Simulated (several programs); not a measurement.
## What each method gives for LuN (Fm-3m)

Measured values to be reproduced:
- volume: 13.45 Å³ an atom (from the lattice constants; a axis; “Pressure-induced formation of cubic lutetium hydrides derived from trigonal LuH3”; literature value quoted from a cited reference; 2023; arxiv:2304.04310)

LuN (started from an entry of an open crystallographic database), relaxed with r2SCAN in the unnamed code, was computed with several methods. Space group Fm-3m (No. 225), cubic; a = 4.738 Å in the conventional setting, 13.29 Å³ an atom. Around Lu lie 6 N at 2.37 Å; around N lie 6 Lu at 2.37 Å. (Simulation; spin polarisation is off.)

```yaml
crystal:
  lattice:
    - [0.00000, 2.36891, 2.36891]
    - [2.36891, 0.00000, 2.36891]
    - [2.36891, 2.36891, 0.00000]
  atoms:
    - { symbol: Lu, position: [0.00000, 0.00000, 0.00000] }
    - { symbol: N, position: [0.50000, 0.50000, 0.50000] }
```

Gaps and times are for a single point on this cell; volume and bulk modulus come from each method's own relaxation or energy curve at fixed shape. Times are rough, from shared hosts (AMD EPYC 7R13 Processor; Arm Neoverse V1). A star marks a curve whose lowest point is an end point. PM7 (MOPAC), GFN1-xTB (tblite), GFN2-xTB (tblite) treat a cluster of cells at its zone centre, which samples few k points: where these miss a band edge, the gap comes out too large for that reason alone. Gaps from k meshes are read at a limited set of points (mesh, symmetry points, PBE's band edges), so each method's own least gap may be somewhat smaller. xTB and the PM methods were fitted mostly to molecules, and can miss a solid's gap by electronvolts. Times of the plane-wave ladder aren't listed, since it ran on unlike processors and cards. d marks a direct gap, i an indirect one (no mark: not told apart), a dash a value that wasn't computed or didn't pass its checks.

```tsv
method	kind	gap (eV)	own volume (Å³/atom)	bulk modulus (GPa)	atoms computed	processor time
PBEsol	semilocal	–	12.99	–	2	–
light PBE (260 eV and a coarse mesh)	light plane-wave	overlap 0.06	–	–	2	0.73 s
LDA	semilocal	overlap 0.27	12.62	–	2	–
PBE	semilocal	overlap 0.15	13.49	170	2	–
r2SCAN	semilocal	0.20 i	13.29	185	2	–
GFN1-xTB (tblite)	tight binding	0.06	–	–	cluster	–
GFN2-xTB (tblite)	tight binding	0.27	14.82*	47*	cluster	–
PBE+SOC	semilocal	overlap 0.19	–	–	2	–
PBE0	hybrid	1.50 i	–	–	2	–
HSE06	hybrid	0.85 i	13.47	–	2	–
PM7 (MOPAC)	semi-empirical	3.08	–	–	cluster	–
HSE06+SOC	hybrid	0.79 i	–	–	2	–
```

Against HSE06 (0.85 eV) and with closed or daggered gaps left aside, the nearest gap at the points sampled is that of HSE06+SOC (-0.06 eV) and the farthest that of PM7 (MOPAC) (+2.23 eV). HSE06 is only a yardstick of convenience, and nearness to it can be luck.

Volumes against r2SCAN's: PBEsol -2.3 %, LDA -5.0 %, PBE +1.5 %, HSE06 +1.3 %.

Runs without a result: PBE/single zeta (GPAW) (single point).

With PBE the bands overlap or touch, or nearly. Semilocal functionals can close a real gap, so this doesn't show a metal; small gaps of other methods may in turn close between the points read or with spin-orbit coupling, and the solid may be a semimetal.

Comparison with experiment:
- Volume, measured 13.45 Å³ an atom: PBEsol -3.4 %, LDA -6.1 %, PBE +0.3 %, r2SCAN -1.2 %, HSE06 +0.1 %.
The calculations are for a static lattice; samples hold vibrations, temperature and, in optical gaps, excitons. A measured value is shown where most reports agree with it, and only for the quantities listed.

Only the rows marked +SOC include spin-orbit coupling.
